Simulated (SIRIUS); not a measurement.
# LiBr under changes of volume

One of the cells (21.228 Å³/atom); the others are scaled copies at fixed shape and fractional positions:

```
Br Li
1.0
     0.00000    2.76887    2.76887
     2.76887    0.00000    2.76887
     2.76887    2.76887    0.00000
Br Li
1 1
Cartesian
  2.7689 2.7689 2.7689
  0.0000 0.0000 0.0000
```

* Program: SIRIUS 7.10.0
* Functional: PBE
* Potentials or basis: PseudoDojo 0.4.1 PBE standard (scalar relativistic)
* Cutoff: 1030 eV
* Density cutoff: 4119 eV
* k mesh: 8 × 8 × 8
* Occupations: fermi-dirac, width 0.05 eV
* Spin: no spin polarisation

```tsv
volume (Å³/atom)	energy over the lowest point (meV/atom)	pressure (GPa)	gap on the mesh (eV)
19.563	7.54	2.0	5.22
19.979	3.28	1.3	5.12
20.395	0.72	0.7	5.03
21.228	0.00	-0.4	4.85
21.644	1.55	-0.8	4.77
22.060	?	?	?
```

Task: What does the run at 22.060 Å³/atom give?

Result: Energy over the lowest point 4.21 meV/atom; pressure -1.2 GPa; gap on the mesh 4.70 eV.

Worked out: A Birch-Murnaghan fit of order 3 (a polynomial in V^(-2/3)) to the other rows has its minimum at 20.92 Å³/atom with B0 = V·E''(V) = 26 GPa and B' = 4.4. It gives 4.20 meV/atom at 22.060 Å³/atom, against the run's 4.21, and -dE/dV = -1.2 GPa, against -1.2. A straight line through the other rows of the gap, of slope -4.45 eV per unit of ln V, extrapolates to 4.68 eV, against the run's 4.70.

Energies are extrapolated to zero smearing.

A mesh can miss the band edges. Spin-orbit coupling on Br is left out.

Run times: 6 timed runs behind this (PBE single point; inputs of 2 atoms) took 21 to 23 s of wall time each (median 22 s), on one thread of Arm Neoverse V2. The hosts were shared with other jobs.
